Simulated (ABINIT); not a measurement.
Here is an ABINIT 10.8.3 (patched build) calculation.

Contents of run.abi:

```
# Pseudopotentials
pp_dirpath "./"
pseudos "Tl.upf, Mg.upf"

# Structure
acell 6.8559263801 6.8559263801 6.8559263801
rprim
     1.0000000000     0.0000000000     0.0000000000
     0.0000000000     1.0000000000     0.0000000000
     0.0000000000     0.0000000000     1.0000000000
ntypat 2
znucl 81 12
natom 2
typat 1 2
xred
     0.5000000000     0.5000000000     0.5000000000
     0.0000000000     0.0000000000     0.0000000000

# Plane-wave basis
ecut 38.0

# k points
kptopt 1
ngkpt 5 5 5
nshiftk 1
shiftk 0.0 0.0 0.0

# Exchange and correlation
ixc -116133

# Bands and occupations
nband 16
occopt 3
tsmear 0.05 eV

# SCF cycle
nstep 100
tolvrs 1.0e-10

# Output
iomode 3
prtwf 0
prtden 0
prteig 0
prtebands 0
enunit 1
```

Potentials or basis: PseudoDojo NC SR PBEsol v0.4.1 standard.

Launch:

```console
$ abinit run.abi > log 2>&1
```

**Question.** Estimate the pressure.

**Answer.** -0.4 GPa.

**Question.** Estimate the band gap on the k mesh.

**Answer.** None (metal or under the smearing width).

Spin-orbit coupling is left out, which matters for the levels of Tl.

Cost: the PBEsol single point behind this (2 atoms in its input) took 14 s of wall time on one thread of Intel Xeon Platinum 8488C (Sapphire Rapids). The host was shared, so the time is rough.
